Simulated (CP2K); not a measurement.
TiSi:

```
Ti Si
1.0
     2.78977    0.00000    0.00000
    -0.42506    2.75720    0.00000
     0.00000    0.00000    3.80393
Ti Si
1 1
Direct
  0.50000 0.50000 0.00000
  0.00000 0.00000 0.50000
```

The cell comes from a database or a generator and needn't be the stable form of this composition.

- Program: CP2K 2026.2
- Task: single point
- Functional: PBE
- Potentials or basis: POTENTIAL_UZH Ti GTH-PBE-q12, Si GTH-PBE-q4; TZVP-MOLOPT-PBE-GTH basis
- Density cutoff: 6123 eV
- k mesh: 10 × 10 × 7
- Occupations: fermi-dirac, width 0.05 eV
- Spin: no spin polarisation

On this cell: pressure -0.1 GPa; largest force under 0.003 eV/Å; band gap on the k mesh none (metal or under the smearing width).

The same run follows on a disturbed copy (atoms moved at random, drawn with an rms of 0.05 Å):

```
CELL_PARAMETERS angstrom
2.78977 0.00000 0.00000
-0.42506 2.75720 0.00000
0.00000 0.00000 3.80393
ATOMIC_POSITIONS crystal
Ti 0.49956 0.50879 0.99349
Si 0.00715 0.00415 0.48948
```

Question: What does the disturbed cell give?

Answer: The energy (extrapolated to zero smearing) moves by +1.0 meV/atom; pressure 0.0 GPa; largest force 0.140 eV/Å; band gap on the k mesh none (metal or under the smearing width).

Forces on the atoms (eV/Å):
```
Ti   0.046 -0.022 -0.131
Si  -0.042 -0.007  0.130
```

Stress tensor (GPa, compression positive):
```
-0.28 -0.02 -0.03
-0.02 -0.31  0.01
-0.03  0.01  0.47
```

The forces don't sum to zero, so they hold noise of the program's grid.

Caveats: the basis of atomic orbitals isn't converged, which shifts pressures, moduli and gaps.

Of two timed runs behind this (PBE single point; inputs of 2 atoms), the shorter took 2.6 min of wall time and the longer 3.4 min, on one thread of AMD EPYC 7R43 (Zen 3). Launch command: `OMP_NUM_THREADS=1 cp2k.psmp -i tisi_scf.inp -o tisi_scf.out`. The hosts were shared with other jobs, which can slow a run.
